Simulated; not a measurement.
## Compressing AlGaN2

These are results of DFT r2SCAN, scalar-relativistic, plane waves, PAW, not measurements. Run with 500 eV cutoff, 12×12×6 k-mesh, Gaussian smearing of 0.02 eV, no spin polarisation.

The relaxed crystal:

```yaml
crystal:
  lattice:
    - [3.14336, 0.00000, 0.00000]
    - [-1.57168, 2.72223, 0.00000]
    - [0.00000, 0.00000, 5.09305]
  atoms:
    - { symbol: Al, position: [0.00000, 0.00000, 0.99931] }
    - { symbol: Ga, position: [0.66667, 0.33333, 0.49730] }
    - { symbol: N, position: [0.66667, 0.33333, 0.11220] }
    - { symbol: N, position: [0.00000, 0.00000, 0.62758] }
```

Cell and atoms are relaxed at each pressure within the symmetry of the start, at zero temperature, so transitions that lower the symmetry aren't seen. The k-mesh given is that at zero pressure and may differ at others. a, b and c are the lengths of the cell vectors above. ΔH is E + PV over the energy at zero pressure. Gaps are generalised Kohn–Sham gaps over the whole zone.

| P (GPa) | V (Å³/atom) | V/V0 | a (Å) | b (Å) | c (Å) | ΔH (eV/atom) | gap (eV) |
| --- | --- | --- | --- | --- | --- | --- | --- |
| -3 | 11.06 | 1.015 | 3.159 | 3.159 | 5.119 | -0.206 | 3.28 |
| 0 | 10.90 | 1.000 | 3.143 | 3.143 | 5.093 | 0.000 | 3.39 |
| 3 | 10.74 | 0.986 | 3.129 | 3.129 | 5.068 | 0.203 | 3.50 |
| 8 | 10.50 | 0.964 | 3.106 | 3.106 | 5.029 | 0.534 | 3.68 |
| 15 | 10.22 | 0.938 | 3.078 | 3.078 | 4.980 | 0.987 | 3.89 |
| 30 | 9.70 | 0.890 | 3.027 | 3.027 | 4.891 | 1.918 | 4.29 |
| 60 | 8.94 | 0.821 | 2.948 | 2.948 | 4.752 | 3.659 | 4.92 |

Cost: 13 of the runs behind this (inputs of 4 atoms) needed 19 to 77 s of wall time each (median 38 s), on one thread of Arm Neoverse V1 or Intel Xeon Platinum 8488C (Sapphire Rapids). Of these: r2SCAN cell relaxation, 38 s. Launch command: `dft run input.yaml --threads 1 --pin off --max-ram 2560MiB --backend cpu --events-out ev --progress --plain --runs-dir out`. The hosts were shared, and the program was a development build.
